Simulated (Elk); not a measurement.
TaN: equation of state with LDA

The system is TaN.

```xyz
2
Lattice="2.9380 0.0000 0.0000 -1.4690 2.5444 0.0000 0.0000 0.0000 2.8830" Properties=species:S:1:pos:R:3 pbc="T T T"
Ta    0.0000    0.0000    1.4415
N     1.4690    0.8481    0.0000
```

```yaml
Program: Elk 11.2.3 (patched build)
Task: equation of state
Functional: LDA
Potentials_or_basis: APW+lo converged
rgkmax: 10
k_mesh: 10 × 10 × 9
Occupations: fermi-dirac, width 0.05 eV
Spin: no spin polarisation
```

| Item | Value |
| --- | --- |
| Equilibrium volume | 10.43 Å³/atom |
| Bulk modulus at fixed shape and positions | 378 GPa |
| Pressure derivative of the bulk modulus | 4.3 |

Energy against volume, from the lowest point:
```
volume (Å³/atom)  energy (meV/atom)
          10.129               9.92
          10.345               0.00
          10.560               1.05
          10.776              11.97
          10.991              31.69
          11.207              59.32
          11.422              94.04
```

All runs of the series together: 20 min on 2 threads of Intel(R) Xeon(R) 6975P-C (Granite Rapids) (shared host).

Caveat: the cell was scaled at fixed shape and fractional positions, which overstates the stiffness of a crystal with free parameters, most of all of layers and chains. The run has no spin-orbit coupling, so splittings on Ta are missing.
